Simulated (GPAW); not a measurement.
Crystal: AlP.

```
P Al
1.0
     0.00000    2.72550    2.72550
     2.72550    0.00000    2.72550
     2.72550    2.72550    0.00000
P Al
1 1
Direct
  0.75000 0.75000 0.75000
  0.00000 0.00000 0.00000
```

Base run:

| Property | Result |
| --- | --- |
| Program | GPAW 26.7.0 |
| Functional | PBE0 |
| Potentials or basis | GPAW PAW data sets (gpaw-data 1.2.1) |
| Cutoff | 450 eV |
| Basis | pw |
| k mesh | 6 × 6 × 6 |
| Occupations | fermi-dirac, width 0.05 eV |
| Spin | no spin polarisation |

Its results: band gap on the k mesh 2.93 eV, indirect (least direct gap 4.95 eV).

Q: The run is repeated on the same cell with these changes: k mesh from 6 × 6 × 6 to 5 × 5 × 5. What comes out?

A: Band gap on the k mesh 3.21 eV, indirect (least direct gap 4.96 eV).

Caveats: an odd mesh through Γ misses points on the zone boundary, where band edges often lie (some runs).

Run times: two timed runs behind this (PBE0 single point; inputs of 2 atoms) took 4.1 min of wall time each, on 4 to 8 MPI ranks of Arm Neoverse V2 or Intel Xeon 6975P-C (Granite Rapids). The hosts were shared with other jobs.
